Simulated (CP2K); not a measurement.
## BaFeO3 under changes of volume

One of the cells (12.993 Å³/atom); the others are scaled copies at fixed shape and fractional positions:

```
CELL_PARAMETERS angstrom
4.02000 0.00000 0.00000
0.00000 4.02000 0.00000
0.00000 0.00000 4.02000
ATOMIC_POSITIONS crystal
Ba 0.00000 0.00000 0.00000
Fe 0.50000 0.50000 0.50000
O 0.50000 0.00000 0.50000
O 0.00000 0.50000 0.50000
O 0.50000 0.50000 0.00000
```

- Program: CP2K 2026.2
- Functional: LDA
- Potentials or basis: GTH_POTENTIALS Ba GTH-PADE-q10, Fe GTH-PADE-q16, O GTH-PADE-q6; TZVP-MOLOPT-PBE-GTH basis
- Density cutoff: 8163 eV
- k mesh: 7 × 7 × 7
- Occupations: fermi-dirac, width 0.05 eV
- Spin: collinear spin, ferromagnetic start
- Starting moments: [0.0, 3.0, 0.0, 0.0, 0.0] μB

```csv
volume (Å³/atom),energy over the lowest point (meV/atom),pressure (GPa),moment (μB per cell)
12.213,0.00,-8.3,3.85
12.473,15.66,-11.1,3.86
12.733,?,?,?
12.993,59.38,-15.7,3.88
13.253,86.50,-17.5,3.90
13.513,116.62,-19.1,3.92
```

What does the run at 12.733 Å³/atom give?

Energy over the lowest point 35.61 meV/atom; pressure -13.5 GPa; moment 3.87 μB per cell.

Worked out: A Birch-Murnaghan fit of order 3 (a polynomial in V^(-2/3)) to the other rows has no minimum within the range. It gives 35.62 meV/atom at 12.733 Å³/atom, against the run's 35.61, and -dE/dV = -13.5 GPa, against -13.5. A straight line through the other rows of the moment, of slope 0.0523 μB per Å³/atom, gives 3.87 μB, against the run's 3.87.

Energies are extrapolated to zero smearing.

Caveats: the basis of atomic orbitals isn't converged, which shifts pressures, moduli and gaps; a cell with one magnetic atom can't hold antiferromagnetic order, which such compounds often take.

Time and hardware: 6 timed runs behind this (LDA single point; inputs of 5 atoms) needed 5.4 to 10 min of wall time each (median 9.5 min), on 2 MPI ranks of Intel Xeon Platinum 8259CL (Skylake/Cascade Lake). Launch command: `OMP_NUM_THREADS=1 mpirun -n 2 cp2k.psmp -i bafeo3_eos.inp -o bafeo3_eos.out`. The hosts were shared with other jobs, which can slow a run.
